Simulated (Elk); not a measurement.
Method: DFT, PBE, all-electron APW+lo, Dirac cores, scalar-relativistic bands in Elk 11.2.3 with local patches.

Fixed geometries (conventional cell, sites, source; prototypes and MP cells may be hypothetical) and settings:

CdS: F-43m, a = 5.89 Å, b = 5.89 Å, c = 5.89 Å, α = 90.00°, β = 90.00°, γ = 90.00°; Cd 4a (0.000 0.000 0.000), S 4c (0.250 0.250 0.250); MP-relaxed cell mp-2469; 7×7×7 k mesh, smearing 0.027 eV, no spin
NaLuS2: R-3m, a = 3.89 Å, b = 3.89 Å, c = 19.85 Å, α = 90.00°, β = 90.00°, γ = 120.00°; Na 3a (0.000 0.000 0.000), Lu 3b (0.333 0.667 0.167), S 6c (0.000 0.000 0.241); COD 2019541, measured; 7×7×7 k mesh, smearing 0.027 eV, no spin
BeS: F-43m, a = 4.87 Å, b = 4.87 Å, c = 4.87 Å, α = 90.00°, β = 90.00°, γ = 90.00°; Be 4a (0.000 0.000 0.000), S 4d (0.250 0.250 0.750); MP-relaxed cell mp-422; 10×10×10 k mesh, smearing 0.014 eV, no spin
ZnS: F-43m, a = 5.41 Å, b = 5.41 Å, c = 5.41 Å, α = 90.00°, β = 90.00°, γ = 90.00°; Zn 4a (0.000 0.000 0.000), S 4c (0.250 0.250 0.250); COD 9000107, reported; 9×9×9 k mesh, smearing 0.027 eV, no spin

No spin–orbit coupling, which matters for the heavy atoms here.

The table gives the S 1s Kohn–Sham level below the valence-band top.

```tsv
compound	level	sphere charge
CdS (F-43m)	2398.36 eV	13.99 e in 2.03 bohr
NaLuS2 (R-3m)	2397.59 eV	14.16 e in 2.06 bohr
BeS (F-43m)	2398.05 eV	14.06 e in 2.01 bohr
ZnS (F-43m)	2398.55 eV	13.73 e in 1.94 bohr
```

Time and hardware: 4 timed runs behind this (inputs of 2 to 4 atoms) needed 2 to 2.7 min of wall time each, on one thread of Arm Neoverse N1 (where recorded). Launch command of the longest: `OMP_NUM_THREADS=1 elk`. Some hosts were shared with other jobs, which can slow a run.
